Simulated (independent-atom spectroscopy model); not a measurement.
## Microprobe k-ratios of TeF₄

Material: TeF₄, density 4.447 g/cm³ (from a DFT-relaxed cell). k-ratios are calculated against notional pure-element standards by Monte Carlo with 8000 tracks; absorption is included, secondary fluorescence is not, and H to Be give no line. Absorption of lines under 1 keV comes from tables that are poor there, so their k-ratios are uncertain by tens of per cent; lines near an edge of the matrix are ill-defined too.

Beam 10 keV at normal incidence, take-off angle 40°.

```
 line  mass share (%)  k-ratio  k / mass fraction  escaping fraction  mean depth (nm)
Te Lα            62.7    0.530               0.85               0.97              160
 F Kα            37.3    0.195               0.52               0.37              220
```

Run: 0.34 s of CPU time on 1 thread of Intel(R) Xeon(R) Processor @ 2.60GHz (shared host), peak memory 0.87 GiB. The time includes the standards where they had not yet been cached.
